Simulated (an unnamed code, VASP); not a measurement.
## As, level by level in two programs

```xyz
1
Lattice="2.7567 0.0000 0.0000 0.0000 2.7567 0.0000 0.0000 0.0000 2.7567" Properties=species:S:1:pos:R:3 pbc="T T T"
As    1.3784    1.3784    1.3784
```

This isn't the form of As at room conditions, which is rhombohedral.

Single points on this cell with VASP 6.6.1 and the unnamed code. Each row is one pair of runs. Alike in all rows: spin: off; smearing: fermi-dirac, width 0.05 eV.

```csv
level,k mesh,"VASP's potentials, cutoff","unnamed code's potentials, cutoff","gap on the k mesh at the Fermi level (eV), VASP","gap on the k mesh at the Fermi level (eV), the unnamed code","pressure (GPa), VASP","pressure (GPa), the unnamed code"
LDA,10 × 10 × 10,"VASP PAW LDA potentials, release 64 (As), 520 eV","unnamed-code PAW, 420 eV",none,none,-7.1,-7.3
PBE0,6 × 6 × 6,"VASP PAW PBE potentials, release 64 (As), 520 eV","unnamed-code PAW, 420 eV",?,none,?,-2.6
r2SCAN,10 × 10 × 10,"VASP PAW PBE potentials, release 64 (As), 520 eV","unnamed-code PAW, 500 eV",none,none,-4.7,-4.7
```

Question: Fill in what VASP gave in row 2.

Answer: gap on the k mesh at the Fermi level (eV): none; pressure (GPa): -3.1.

A gap of «none» marks a metal or a gap that the smearing closes.

Caveats: the k mesh is coarse (spacing up to 0.38 Å⁻¹), so the values aren't converged, least of all with exact exchange (some rows); the PAW data sets were made with another functional, which shifts forces and pressure a little (VASP); the PAW data sets come from PBE, with cores solved anew for the run's functional, which leaves a small shift of forces and pressure (unnamed code); the thresholds are loose for stress (unnamed code).

Wall times: LDA single point in the unnamed code, 3.5 s on 2 threads; r2SCAN single point in the unnamed code, 7.3 s on 2 threads; PBE0 single point in the unnamed code, 22 s on 2 threads. They ran on various AMD EPYC and Intel Xeon processors. Each time covers all that its run computed. The hosts were shared with other jobs. The unnamed code was a development build.
